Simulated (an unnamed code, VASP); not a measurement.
**Two plane-wave programs on LiTaO3**

```
Ta O Li
1.0
     2.57700    1.48783    4.50245
    -2.57700    1.48783    4.50245
     0.00000   -2.97566    4.50245
Ta O Li
2 6 2
Direct
  0.49910 0.49910 0.49910
  0.99910 0.99910 0.99910
  0.13630 0.77357 0.38073
  0.77357 0.38073 0.13630
  0.38073 0.13630 0.77357
  0.88073 0.27357 0.63630
  0.63630 0.88073 0.27357
  0.27357 0.63630 0.88073
  0.21920 0.21920 0.21920
  0.71920 0.71920 0.71920
```

Change from the starting cell: strain = -0.02.

Alike in both runs: task relaxation of the atoms; functional PBE; k mesh 5 × 5 × 5; occupations fermi-dirac, width 0.05 eV; no spin polarisation.

```csv
,VASP,unnamed code
version,VASP 6.6.1,unnamed code
potentials or method,"VASP PAW PBE potentials, release 64 (Ta_pv, O, Li_sv)",unnamed-code PAW
plane-wave cutoff (eV),520,420
valence electrons in the cell,64,68
```

The unnamed code gave:

| Quantity | Value |
| --- | --- |
| gap on the k mesh at the Fermi level, each at its own relaxed structure (eV) | 3.96 |
| energy change over the relaxation (meV/atom) | -4 |

Q: Which values does VASP return?

A: gap on the k mesh at the Fermi level, each at its own relaxed structure (eV): 3.88; energy change over the relaxation (meV/atom): -6.

The two sets of potentials don't hold the same shells in valence.

Caveats: spin-orbit coupling is left out, which moves the levels of the heavy elements; an odd mesh through Γ misses points on the zone boundary, where band edges often lie (VASP); odd divisions of the mesh miss points on the zone boundary, where band edges often lie, so the gap on the mesh can be too wide (unnamed code).

How long it took:

|  | VASP | unnamed code |
| --- | --- | --- |
| wall time | not given | 14 s |
| run on | 1 core | 4 threads |
| processor | AMD EPYC 9R45 (Zen 5) | Arm Neoverse V1 |
| launch command | `mpirun -np 1 vasp_std > vasp.out` | `dft run input.yaml --threads 4 --pin off --max-ram 11264MiB --backend cpu --events-out ev --progress --plain --runs-dir out` |

Each run was timed once on a shared host, so it is rough. The unnamed code's time covers its whole relaxation, of 5 steps. The unnamed code was a development build. These times show the scale of the cost.
